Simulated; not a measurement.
**Sb2O3 — 121Sb nuclear quadrupole resonance**

Cell: an entry of the Crystallography Open Database (COD), its atoms then relaxed with PBE in this cell.

Space group Fd-3m:1 (No. 227); a = 11.1400 Å.

```csv
site,Wyckoff,site symmetry,x,y,z
Sb,32e,.3m,0.8834,0.8834,0.3834
O,48f,2.mm,0.1905,0.5000,0.0000
```

One atom of each set is listed; the run and its k-mesh use a cell of 20 atoms with edges of 7.88, 7.88, 7.88 Å.

Level of theory: DFT, PBE, plane waves and PAW, scalar-relativistic, 420 eV cutoff, Γ-centred 3×3×3 k-points, Fermi–Dirac smearing 0.02 eV.

121Sb: I = 5/2, Q = -543.0 mb (year-2017 value). Static lattice, zero field.

Problem. Predict the zero-field 121Sb lines of each site.

Solution. For I = 5/2 and η = 0 the lines are 3|C_Q|/20 and twice that; η pulls their ratio below 2.

```csv
site,atoms,V_zz (10²¹ V/m²),C_Q (MHz),η,line frequencies (MHz)
Sb,8,-34.6,454,0.00,"68.1, 136.3"
```

Problem. And for ¹²³Sb (I = 7/2, Q = -692.0 mb) on Sb?

Solution. C_Q scales with Q to 579 MHz, with lines at 41.3, 82.7, 124.0 MHz.

An axis of threefold or higher order runs through Sb, so V_zz lies along it and η is zero.

Without spin–orbit coupling (the program notes it for Sb) the gradients can shift by some per cent, and by up to a factor of two, as the program warns. With these PAW files V_zz is typically within 2 to 3 % of all-electron values, but misses above 10 % occur on Sb.

The relaxation (6 steps) took 80 s of wall time (80 s of CPU time) and 0.66 GiB at its peak, on 1 thread of Arm Neoverse V1 (aarch64; 8 cores open to the job, memory cap 3.0 GiB, no GPU), a shared host with a load of 0.7 a core.
